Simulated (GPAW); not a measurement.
The system is SiRu.

```
CELL_PARAMETERS angstrom
2.91612 0.00000 0.00000
0.00000 2.91612 0.00000
0.00000 0.00000 2.91612
ATOMIC_POSITIONS crystal
Ru 0.00000 0.00000 0.00000
Si 0.50000 0.50000 0.50000
```

The cell comes from a database or a generator and needn't be the stable form of this composition.

```yaml
Program: GPAW 26.7.0
Task: relaxation of cell and atoms
Functional: PBEsol
Dispersion: D3(BJ)+ATM
Potentials_or_basis: PAW data sets generated in the run's folder for this functional
Cutoff: 600 eV
Basis: pw
k_mesh: 9 × 9 × 9
Occupations: fermi-dirac, width 0.05 eV
Spin: no spin polarisation
```

At the start: pressure -5.7 GPa; volume 12.40 Å³/atom.

Task: How do energy, volume and symmetry change on relaxing?

Result: Over 3 steps the energy falls by 4.1 meV/atom and the volume is 12.15 Å³/atom (-2.0 %); space group Pm-3m (No. 221, to 0.05 Å).

The path:
```csv
step,energy change (eV),largest force (eV/Å),pressure (GPa),volume (Å³)
1,0.0000,0.0000,-5.66,24.80
2,-0.0060,0.0000,-3.09,24.57
3,-0.0083,0.0000,0.07,24.30
```

Final structure:
```yaml
crystal:
  lattice:
    - [2.89632, 0.00000, 0.00000]
    - [0.00000, 2.89632, 0.00000]
    - [0.00000, 0.00000, 2.89632]
  atoms:
    - { symbol: Ru, position: [0.00000, 0.00000, 0.00000] }
    - { symbol: Si, position: [0.50000, 0.50000, 0.50000] }
```

Caveat: the real-space grid changes only in steps as the cell moves; pairwise dispersion overbinds metals, which lowers pressure and volume.

Cost: the GPAW run behind this (2 atoms in its input) took 45 s of wall time on one thread of Arm Neoverse V1. The host was shared with other jobs, which can slow a run.
